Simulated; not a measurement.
## Calculated ²⁷Al NMR of the central transition for AlHO2

Cell: a computed structure from the Materials Project (it need not be an observed phase).

```
Al H O
1.0
    12.39288    0.00000    0.00000
     0.00000    2.88850    0.00000
     0.00000    0.00000    3.71805
Al H O
4 4 8
Direct
  0.56812 0.25000 0.75113
  0.06812 0.25000 0.74887
  0.43188 0.75000 0.24887
  0.93188 0.75000 0.25113
  0.22524 0.75000 0.57592
  0.72524 0.75000 0.92408
  0.77476 0.25000 0.42408
  0.27476 0.25000 0.07592
  0.96073 0.75000 0.75122
  0.46073 0.75000 0.74878
  0.03927 0.25000 0.24878
  0.53927 0.25000 0.25122
  0.16855 0.75000 0.75892
  0.66855 0.75000 0.74108
  0.83145 0.25000 0.24108
  0.33145 0.25000 0.25892
```

Sites (sets of like atoms) are named by element and the number of their first atom in this list.

Level of theory: DFT, PBE, plane waves and PAW, scalar-relativistic, 420 eV cutoff, Γ-centred 2×8×7 k-points, Fermi–Dirac smearing 0.02 eV.

²⁷Al has I = 5/2 and Q = 146.6 mb (Pyykkö 2018); at 23.5 T its Larmor frequency is ν₀ = 260.9 MHz. Only the quadrupole interaction is simulated: positions count from each site's isotropic chemical shift, and J coupling is left out, as are shift anisotropy and dipolar coupling, which fast spinning averages.

Question: Simulate the second-order pattern (fast magic-angle spinning, Gaussian broadening 0.01 kHz) of site Al (6 O at 1.89–1.96 Å).

Answer: The calculation gives C_Q = 2.21 MHz and η = 0.79, so ν_Q = 0.331 MHz and the centre of gravity lies at -0.518 ppm (-0.135 kHz).

| offset (kHz) | height |
| --- | --- |
| -0.3254 | 0 |
| -0.3144 | 1 |
| -0.3033 | 7 |
| -0.2923 | 8 |
| -0.2813 | 13 |
| -0.2702 | 19 |
| -0.2592 | 20 |
| -0.2481 | 21 |
| -0.2371 | 23 |
| -0.2260 | 24 |
| -0.2150 | 26 |
| -0.2039 | 28 |
| -0.1929 | 30 |
| -0.1818 | 35 |
| -0.1708 | 63 |
| -0.1597 | 100 |
| -0.1487 | 84 |
| -0.1376 | 82 |
| -0.1266 | 88 |
| -0.1155 | 68 |
| -0.1045 | 56 |
| -0.0934 | 49 |
| -0.0824 | 44 |
| -0.0713 | 41 |
| -0.0603 | 38 |
| -0.0492 | 35 |
| -0.0382 | 33 |
| -0.0271 | 32 |
| -0.0161 | 30 |
| -0.0050 | 21 |
| 0.0060 | 2 |
| 0.0171 | 0 |

Hardware: 1 thread of Arm Neoverse V2 (aarch64; 8 cores open to the job, memory cap 2.5 GiB, no GPU), a shared host with a load of 0.2 a core. Wall time 19 s, CPU time 19 s, peak memory 0.45 GiB.
